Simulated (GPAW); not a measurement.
# SrNbO3 (Pm-3m) in GPAW: reference runs

Aim: a first look at SrNbO3 with PBEsol, on the cell as given.

Everything below comes from runs of GPAW 26.7.0. Logs are shortened: lines on timing, memory, paths and dates and some standing lists are left out, and cuts for length are marked. The log counts tension as positive stress, the text compression.

## (1) The structure

Symmetry: Pm-3m, No. 221, cubic system. The conventional cell has a = 4.070 Å, b = 4.070 Å, c = 4.070 Å, α = 90.00°, β = 90.00°, γ = 90.00°. Around Nb (site symmetry m-3m) lie 6 O at 2.03 Å. Sr (site symmetry m-3m) is surrounded by 12 O at 2.88 Å. O (site symmetry 4/mmm) has 2 Nb at 2.03 Å as nearest neighbours.

The cell comes from a database or a generator and needn't be the stable form of this composition.

## (2) Single point, PBEsol

run.py

```python
from ase import Atoms
from ase.dft.bandgap import bandgap
from ase.io import write
from ase.units import Bohr, GPa
from gpaw import GPAW, PW, setup_paths
from gpaw.elf import elf_from_dft_calculation

setup_paths.insert(0, '.')

atoms = Atoms(['Nb', 'Sr', 'O', 'O', 'O'],
              cell=[[4.0696897567, 0.0, 0.0],
                    [0.0, 4.0696897567, 0.0],
                    [0.0, 0.0, 4.0696897567]],
              scaled_positions=[[0.0, 0.0, 0.0],
                                [0.5, 0.5, 0.5],
                                [0.5, 0.0, 0.0],
                                [0.0, 0.0, 0.5],
                                [0.0, 0.5, 0.0]],
              pbc=True)

calc = GPAW(mode=PW(800),
            xc='PBEsol',
            kpts={'size': (7, 7, 7), 'gamma': True},
            occupations={'name': 'fermi-dirac', 'width': 0.05},
            nbands=37,
            convergence={'density': 1e-05, 'energy': 1e-05},
            maxiter=150,
            txt='gpaw.txt')
atoms.calc = calc
energy = atoms.get_potential_energy()
forces = atoms.get_forces()
stress = atoms.get_stress()
calc.write('gs.gpw')
write('result.traj', atoms)
print(f'Energy: {energy:.6f} eV')
print('Forces (eV/A):')
print(forces.round(4))
print('Stress (GPa):', (stress / GPa).round(3))
print('Fermi level:', round(calc.get_fermi_level(), 4), 'eV')
print(f'Gap: {bandgap(calc)[0]:.4f} eV, direct: {bandgap(calc, direct=True)[0]:.4f} eV')

# fields on the real-space grid
write('density.cube', atoms, data=calc.get_pseudo_density() * Bohr**3)
write('potential.cube', atoms, data=calc.get_electrostatic_potential())
write('elf.cube', atoms, data=elf_from_dft_calculation(calc).data)
```

Potentials or basis: PAW data sets generated in the run's folder for this functional, pw.

Command:

```bash
> gpaw-setup -f PBEsol Nb O Sr
> OMP_NUM_THREADS=1 python run.py
```

gpaw.txt:

```text
__  _  _
 | _ |_)|_||  |
 |__||  | ||/\| - 26.7.0

Input parameters:
  mode=PW(ecut=800.0),
  convergence={'density': 1e-05, 'energy': 1e-05},
  kpts=MonkhorstPack(size=(7, 7, 7), gamma=True),
  maxiter=150,
  nbands=37,
  occupations=Occupations(name='fermi-dirac', width=0.05),
  xc=XC(name='PBEsol')

Diagonalizing LCAO Hamiltonian
Converting LCAO to pw mode
   .---------.
  /|         |
 * |         |
 | |         |
 | |   Sr    |
 O .---------.
 |O         /
 Nb---O----*

Atoms  # Å, Bohr magnetons
|   | symbol |        x |        y |        z |    initial magnetic moments |
|---|--------|----------|----------|----------|-----------------------------|
| 0 |     Nb | 0.000000 | 0.000000 | 0.000000 | ( 0.0000,  0.0000,  0.0000) |
| 1 |     Sr | 2.034845 | 2.034845 | 2.034845 | ( 0.0000,  0.0000,  0.0000) |
| 2 |      O | 2.034845 | 0.000000 | 0.000000 | ( 0.0000,  0.0000,  0.0000) |
| 3 |      O | 0.000000 | 0.000000 | 2.034845 | ( 0.0000,  0.0000,  0.0000) |
| 4 |      O | 0.000000 | 2.034845 | 0.000000 | ( 0.0000,  0.0000,  0.0000) |

Unit cell  # Å
| periodic |        x |        y |        z |  lengths |    angles |
|----------|----------|----------|----------|----------|-----------|
|      yes | 4.069690 | 0.000000 | 0.000000 | 4.069690 | 90.000000 |
|      yes | 0.000000 | 4.069690 | 0.000000 | 4.069690 | 90.000000 |
|      yes | 0.000000 | 0.000000 | 4.069690 | 4.069690 | 90.000000 |

Number of symmetries: 48
Symmetry operations  # r_c * U_cc + t_c -> r_c
|    | kind |            matrix            |
|----|------|------------------------------|
|  0 |  E   |  1, 0, 0,  0, 1, 0,  0, 0, 1 |
|  1 |  σ   |  1, 0, 0,  0, 1, 0,  0, 0,-1 |
|  2 |  σ   |  1, 0, 0,  0, 0, 1,  0, 1, 0 |
|  3 |  C4  |  1, 0, 0,  0, 0, 1,  0,-1, 0 |
|  4 |  C4  |  1, 0, 0,  0, 0,-1,  0, 1, 0 |
|  5 |  σ   |  1, 0, 0,  0, 0,-1,  0,-1, 0 |
|  6 |  σ   |  1, 0, 0,  0,-1, 0,  0, 0, 1 |
|  7 |  C2  |  1, 0, 0,  0,-1, 0,  0, 0,-1 |
|  8 |  σ   |  0, 1, 0,  1, 0, 0,  0, 0, 1 |
|  9 |  C2  |  0, 1, 0,  1, 0, 0,  0, 0,-1 |
| 10 |  C3  |  0, 1, 0,  0, 0, 1,  1, 0, 0 |
| 11 |  S6  |  0, 1, 0,  0, 0, 1, -1, 0, 0 |
| 12 |  S6  |  0, 1, 0,  0, 0,-1,  1, 0, 0 |
| 13 |  C3  |  0, 1, 0,  0, 0,-1, -1, 0, 0 |
| 14 |  C4  |  0, 1, 0, -1, 0, 0,  0, 0, 1 |
| 15 |  S4  |  0, 1, 0, -1, 0, 0,  0, 0,-1 |
| 16 |  C3  |  0, 0, 1,  1, 0, 0,  0, 1, 0 |
| 17 |  S6  |  0, 0, 1,  1, 0, 0,  0,-1, 0 |
| 18 |  σ   |  0, 0, 1,  0, 1, 0,  1, 0, 0 |
| 19 |  C4  |  0, 0, 1,  0, 1, 0, -1, 0, 0 |
| 20 |  C2  |  0, 0, 1,  0,-1, 0,  1, 0, 0 |
| 21 |  S4  |  0, 0, 1,  0,-1, 0, -1, 0, 0 |
| 22 |  S6  |  0, 0, 1, -1, 0, 0,  0, 1, 0 |
| 23 |  C3  |  0, 0, 1, -1, 0, 0,  0,-1, 0 |
| 24 |  S6  |  0, 0,-1,  1, 0, 0,  0, 1, 0 |
| 25 |  C3  |  0, 0,-1,  1, 0, 0,  0,-1, 0 |
| 26 |  C4  |  0, 0,-1,  0, 1, 0,  1, 0, 0 |
| 27 |  σ   |  0, 0,-1,  0, 1, 0, -1, 0, 0 |
| 28 |  S4  |  0, 0,-1,  0,-1, 0,  1, 0, 0 |
| 29 |  C2  |  0, 0,-1,  0,-1, 0, -1, 0, 0 |
| 30 |  C3  |  0, 0,-1, -1, 0, 0,  0, 1, 0 |
| 31 |  S6  |  0, 0,-1, -1, 0, 0,  0,-1, 0 |
| 32 |  C4  |  0,-1, 0,  1, 0, 0,  0, 0, 1 |
| 33 |  S4  |  0,-1, 0,  1, 0, 0,  0, 0,-1 |
| 34 |  S6  |  0,-1, 0,  0, 0, 1,  1, 0, 0 |
| 35 |  C3  |  0,-1, 0,  0, 0, 1, -1, 0, 0 |
| 36 |  C3  |  0,-1, 0,  0, 0,-1,  1, 0, 0 |
| 37 |  S6  |  0,-1, 0,  0, 0,-1, -1, 0, 0 |
| 38 |  σ   |  0,-1, 0, -1, 0, 0,  0, 0, 1 |
| 39 |  C2  |  0,-1, 0, -1, 0, 0,  0, 0,-1 |
| 40 |  σ   | -1, 0, 0,  0, 1, 0,  0, 0, 1 |
| 41 |  C2  | -1, 0, 0,  0, 1, 0,  0, 0,-1 |
| 42 |  C2  | -1, 0, 0,  0, 0, 1,  0, 1, 0 |
| 43 |  S4  | -1, 0, 0,  0, 0, 1,  0,-1, 0 |
| 44 |  S4  | -1, 0, 0,  0, 0,-1,  0, 1, 0 |
| 45 |  C2  | -1, 0, 0,  0, 0,-1,  0,-1, 0 |
| 46 |  C2  | -1, 0, 0,  0,-1, 0,  0, 0, 1 |
| 47 |  i   | -1, 0, 0,  0,-1, 0,  0, 0,-1 |

BZ-sampling:
  Number of BZ points: 343
  Number of IBZ points: 20

  Monkhorst-Pack size: [7, 7, 7]
  Monkhorst-Pack shift: [0, 0, 0]

K-points  # in reciprocal-cell coordinates
|     |                                coordinates |     weight |
|-----|--------------------------------------------|------------|
|   0 | (  0.00000000,   0.00000000,   0.00000000) | 0.00291545 |
|   1 | (  0.14285714,   0.00000000,   0.00000000) | 0.01749271 |
|   2 | (  0.14285714,   0.14285714,   0.00000000) | 0.03498542 |
|   3 | (  0.14285714,   0.14285714,   0.14285714) | 0.02332362 |
|   4 | (  0.28571429,   0.00000000,   0.00000000) | 0.01749271 |
|   5 | (  0.28571429,   0.14285714,   0.00000000) | 0.06997085 |
|   6 | (  0.28571429,   0.14285714,   0.14285714) | 0.06997085 |
|   7 | (  0.28571429,   0.28571429,   0.00000000) | 0.03498542 |
|   8 | (  0.28571429,   0.28571429,   0.14285714) | 0.06997085 |
|   9 | (  0.28571429,   0.28571429,   0.28571429) | 0.02332362 |
| ... |                                            |            |
|  19 | (  0.42857143,   0.42857143,   0.42857143) | 0.02332362 |

Plane wave coefficients: 3485
Cutoff: 800.0 eV

Spin-components: 1 (collinear spins)
Bands:           37
Projectors:      26
Spin-degeneracy: 2
Datatype:        complex128

Parallelization:
  kpt:    1
  domain: 1
  band:   1

Density:
  Valence electrons: 41.0
  Components: 1
  Grid points: [27 27 27]
  Charge: 0.0  # |e|

Potential:
  Grid points: [27 27 27]

species:
  Nb:
    name:    Niobium
    Z:       41.0
    valence: 13
    core:    28
    charge:  0.0  # [|e|]
    compensation charges:
      type: gauss
      rc: 0.40  # [Å]
      lmax: 2
    cutoffs:
      filter: 2.35  # [Å]
      core: 1.51  # [Å]
    projectors
    | kind |    occ | energy [eV] | rcut [Å] |
    |------|--------|-------------|----------|
    |   4s |  2.000 |     -58.318 |    1.323 |
    |   5s |  1.000 |      -4.011 |    1.323 |
    |   4p |  6.000 |     -34.497 |    1.323 |
    |   5p |  0.000 |      -1.086 |    1.323 |
    |   4d |  4.000 |      -3.056 |    1.244 |
    |    d |        |      24.155 |    1.244 |

    Using partial waves for Nb as LCAO basis

  Sr:
    name:    Strontium
    Z:       38.0
    valence: 10
    core:    28
    charge:  0.0  # [|e|]
    compensation charges:
      type: gauss
      rc: 0.40  # [Å]
      lmax: 2
    cutoffs:
      filter: 2.39  # [Å]
      core: 1.85  # [Å]
    projectors
    | kind |    occ | energy [eV] | rcut [Å] |
    |------|--------|-------------|----------|
    |   4s |  2.000 |     -40.857 |    1.291 |
    |   5s |  2.000 |      -3.535 |    1.291 |
    |   4p |  6.000 |     -22.811 |    1.291 |
    |    p |        |       4.401 |    1.291 |
    |    d |        |       0.000 |    1.254 |

    Using partial waves for Sr as LCAO basis

  O:
    name:    Oxygen
    Z:       8.0
    valence: 6
    core:    2
    charge:  0.0  # [|e|]
    compensation charges:
      type: gauss
      rc: 0.21  # [Å]
      lmax: 2
    cutoffs:
      filter: 1.17  # [Å]
      core: 0.83  # [Å]
    projectors
    | kind |    occ | energy [eV] | rcut [Å] |
    |------|--------|-------------|----------|
    |   2s |  2.000 |     -23.808 |    0.688 |
    |   2p |  4.000 |      -8.972 |    0.598 |
    |    s |        |       3.404 |    0.688 |
    |    p |        |      18.239 |    0.598 |
    |    d |        |       0.000 |    0.619 |

    Using partial waves for O as LCAO basis

Reference energy: -196395.098453  # eV

eigensolver:
  PPCG
  Converge bands: occupied
  niter=2

density mixing:
  MSR1-Mixer
  Pratt-step length: 0.05
  Maximum mixing coefficient: 0.75
  Old densities: 10
  SVD Regularization: 0.005
  Good broyden scale: 1.0
  Trust region scale: 1.0
  Backstep threshold: 4.0
  History deletion threshold: 6.0
  Fourier metric: weight=20.0, sigma=0.015

occupation numbers:
  Fermi-Dirac:
    width: 0.0500  # eV

poisson solver:
  ecut: 6400.0  # eV

xc functional:
  name: PBEsol with 2 nearest neighbor stencil

convergence criteria:
[... 6 lines left out ...]
|iter     | |      energy | eigst |  dens |
|---------|-|-------------|-------|-------|
|iter:   1| |  -49.546501 | +0.37 |       |
|iter:   2| |  -48.007185 | -1.29 | -0.87 |
|iter:   3| |  -43.997633 | -0.78 | -0.94 |
|iter:   4| |  -43.945913 | -2.76 | -1.53 |
|iter:   5| |  -43.940281 | -3.29 | -1.75 |
|iter:   6| |  -43.941064 | -4.54 | -2.41 |
|iter:   7| |  -43.941114 | -5.46 | -3.06 |
|iter:   8| |  -43.941118c| -7.09 | -3.69 |
|iter:   9| |  -43.941119c| -7.85c| -4.20 |
|iter:  10| |  -43.941119c| -8.49c| -5.15c|

Converged in 10 steps
Energy contributions relative to reference atoms: (reference = -196395.098453)

Energy contributions:
  Kinetic:          23.195563
  Coulomb:         -31.600043
  Zero:              0.073878
  External:          0.000000
  Xc:              -35.605943
  Entropy:          -0.009146
  Spinorbit:         0.000000
  ----------------------------
  Free energy:     -43.945692
  Extrapolated:    -43.941119

dipole moment: (-37.795587, -37.795587, -37.795587)  # |e|*Ang

Fermi level: 9.352
Eigenvalues  # (at kpt = [0.000, 0.000, 0.000])
| band index |      eig [eV] | occ [0-2] |
|------------|---------------|-----------|
|          0 |       -47.183 |     2.000 |
|        ... |               |           |
|         15 |         4.870 |     2.000 |
|         16 |         4.870 |     2.000 |
|         17 |         5.506 |     2.000 |
|         18 |         5.506 |     2.000 |
|         19 |         5.506 |     2.000 |
|         20 |         8.271 |     2.000 |
[... 8 lines left out ...]
|         29 |        14.364 |     0.000 |
|         30 |        14.364 |     0.000 |
|        ... |               |           |
|         36 |        25.616 |     0.000 |

No gap
No difference between direct/indirect transitions

Forces  # eV/Ang
|        x |        y |        z |
|----------|----------|----------|
| -0.00000 | -0.00000 | -0.00000 |  # Nb   0
| -0.00000 | -0.00000 |  0.00000 |  # Sr   1
|  0.00000 | -0.00000 | -0.00000 |  # O    2
|  0.00000 |  0.00000 |  0.00000 |  # O    3
| -0.00000 |  0.00000 |  0.00000 |  # O    4

Stress tensor  # eV/Ang^3
|         x |         y |        z |
|-----------|-----------|----------|
|  0.047534 | -0.000000 | 0.000000 |
| -0.000000 |  0.047534 | 0.000000 |
|  0.000000 |  0.000000 | 0.047534 |

# Writing to gs.gpw (mode='')
```

Run time: 46 s. Hardware: 1 thread of Arm Neoverse V2, shared host; peak memory 0.22 GiB.

What came out:

| Item | Value |
| --- | --- |
| Free energy | -43.9457 eV |
| Pressure | -7.6 GPa |
| Band gap on the k mesh | none (metal or under the smearing width) |

Levels at points of the mesh, in eV from the Fermi level:
| k point | band 16 | band 17 | band 18 | band 19 | band 20 | band 21 | band 22 | band 23 | band 24 | band 25 |
| --- | --- | --- | --- | --- | --- | --- | --- | --- | --- | --- |
| (0.00, 0.00, 0.00) | -4.48 | -4.48 | -3.85 | -3.85 | -3.85 | -1.08 | -1.08 | -1.08 | 1.60 | 1.86 |

Caveat: an odd number of electrons without spin polarisation forces a metal; a magnetic or distorted state may lie lower.
